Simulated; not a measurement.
TiOs: course of a relaxation

These are results of DFT r2SCAN, scalar-relativistic, plane waves, PAW, not measurements. Settings: 500 eV cutoff, 14×14×14 k-mesh, Gaussian smearing of 0.10 eV, no spin polarisation.

What was changed in ScIr: Ir → Os, Sc → Ti on all its sites, cell and atoms relaxed.

Spin–orbit coupling is left out, which can shift energies with elements as heavy as these.

Command:

```bash
dft run input.yaml --threads 1 --pin off --max-ram 2560MiB --backend cpu --events-out ev --progress --plain --runs-dir out
```

Input:

```yaml
crystal:
  lattice:
    - [3.0823129333, 0.0, 0.0]
    - [0.0, 3.0823129333, 0.0]
    - [0.0, 0.0, 3.0823129333]
  atoms:
    - { symbol: Ti, position: [0.5, 0.5, 0.5] }
    - { symbol: Os, position: [0.0, 0.0, 0.0] }
basis:
  ecutwfc: 500
kpoints:
  mp_grid: { grid: [14, 14, 14] }
hamiltonian:
  xc: r2scan
scf:
  occupations: { method: gaussian, width: 0.1 }
output:
  forces: true
  stress: true
  eigenvalues: true
  write_density: true
  write_potential: true
  elf: true
  volumetric_format: npy
relax:
  adjacent_minimum: "off"
  f_tol: 0.01
  max_steps: 60
  cell: { stress_tol: 0.1 }
```

F is the free energy. Steps run on the plane waves of an earlier cell, but the last one, and at times one on the way, on a freshly chosen basis, so a repeated geometry can differ a little in energy.

Steps:

```tsv
step	F − F(1) (eV)	largest force component (eV/Å)	V (Å³/atom)	P (GPa)
1	0.0000	0.000	14.642	-0.35
2	0.0000	0.000	14.597	0.46
3	-0.0001	0.000	14.622	0.00
4	0.0000	0.000	14.622	0.00
```

Relaxed structure:

```
CELL_PARAMETERS angstrom
3.08093 0.00000 0.00000
0.00000 3.08093 0.00000
0.00000 0.00000 3.08093
ATOMIC_POSITIONS crystal
Ti 0.50000 0.50000 0.50000
Os 0.00000 0.00000 0.00000
```

It takes space group Pm-3m (No. 221, cubic). Conventional cell: a = 3.081 Å, b = 3.081 Å, c = 3.081 Å, α = 90.00°, β = 90.00°, γ = 90.00°. Around Ti (site symmetry m-3m) lie 8 Os at 2.67 Å. Around Os (site symmetry m-3m) lie 8 Ti at 2.67 Å.

The run converged. It took 33 s on 1 thread of Arm Neoverse V1 (shared host), peak memory 0.44 GiB.